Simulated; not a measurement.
**TiSe: equation of state with r2SCAN**

TiSe:

```
Se Ti
1.0
     3.55900    0.00000    0.00000
    -1.77950    3.08218    0.00000
     0.00000    0.00000    6.22000
Se Ti
2 2
Direct
  0.66667 0.33333 0.75000
  0.33333 0.66667 0.25000
  0.00000 0.00000 0.50000
  0.00000 0.00000 0.00000
```

```json
{
  "Program": "unnamed code",
  "Task": "equation of state",
  "Functional": "r2SCAN",
  "Potentials or basis": "all-electron LAPW, scalar-relativistic",
  "Basis error allowed": "0.002 eV/atom",
  "k mesh": "9 × 9 × 5",
  "Occupations": "fermi-dirac, width 0.05 eV",
  "Spin": "no spin polarisation"
}
```

```json
{
  "Equilibrium volume": "17.58 Å³/atom",
  "Bulk modulus at fixed shape and positions": "117 GPa",
  "Pressure derivative of the bulk modulus": "4.3"
}
```

Energy against volume, from the lowest point:
```csv
volume (Å³/atom),energy (meV/atom)
16.034,57.72
16.375,33.54
16.716,16.36
17.058,5.42
17.399,0.14
17.740,0.00
18.081,4.44
```

All runs of the series together: 2.1 min on 2 threads of Arm Neoverse V1, with other jobs on the host.

Caveat: the cell was scaled at fixed shape and fractional positions, which overstates the stiffness of a crystal with free parameters, most of all of layers and chains.
